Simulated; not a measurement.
Zn₃P₂: do energies and stresses tell the same story?

Method: DFT PBE, scalar-relativistic, plane waves, PAW.

Settings: cutoff 420 eV, Γ-centred mesh 6×6×6 on the computed 10-atom cell, Gaussian smearing of 0.10 eV; no spin polarisation.

Relaxed cell: Pn-3m, a = 5.709 Å, b = 5.709 Å, c = 5.709 Å, α = 90.00°, β = 90.00°, γ = 90.00°, 10 atoms in the primitive cell. Whether it is the stable form of this composition wasn't checked.

Energies at zero smearing and pressures from the stress tensor, at volumes with shape and atoms relaxed:
```csv
V (Å³/atom),E − E(first) (meV/atom),P (GPa)
16.378,0.00,12.15
16.936,-35.41,8.28
17.494,-58.42,5.03
18.053,-71.03,2.30
18.611,-74.92,0.01
19.169,-71.50,-1.92
19.728,-61.83,-3.56
20.472,-40.91,-5.34
```

Problem. Check P = −dE/dV between neighbouring volumes, and get the bulk modulus from the pressures alone.

Solution. With 1 eV/Å³ = 160.2 GPa:
| middle V (Å³/atom) | −ΔE/ΔV (GPa) | mean P (GPa) |
| --- | --- | --- |
| 16.657 | 10.162 | 10.218 |
| 17.215 | 6.602 | 6.657 |
| 17.774 | 3.617 | 3.666 |
| 18.332 | 1.116 | 1.158 |
| 18.890 | -0.981 | -0.954 |
| 19.449 | -2.772 | -2.741 |
| 20.100 | -4.504 | -4.452 |

The two differ by 0.06 GPa at most. The mean of two end pressures misses the average over a step by about ΔV² P″/12, up to 0.06 GPa here; with that taken off 0.02 GPa remains. Around V = 18.611 Å³/atom, the two neighbours give B = −V ΔP/ΔV = 18.611 × 4.22 / 1.117 = 70.4 GPa, against B0 = 70.2 GPa from the Birch–Murnaghan fit of the energies.

Wall time of the runs with 10 atoms in the input, where recorded: PBE single point (8 runs), 6.2 to 95 s each; PBE cell relaxation, 36 s. They ran on 2 threads of Arm Neoverse V1 or Arm Neoverse V2. Launch command: `dft run input.yaml --threads 2 --pin off --max-ram 5120MiB --backend cpu --events-out ev --progress --plain --runs-dir out`. This isn't a like-for-like benchmark. The hosts were shared, so the times are rough. The program was a development build.
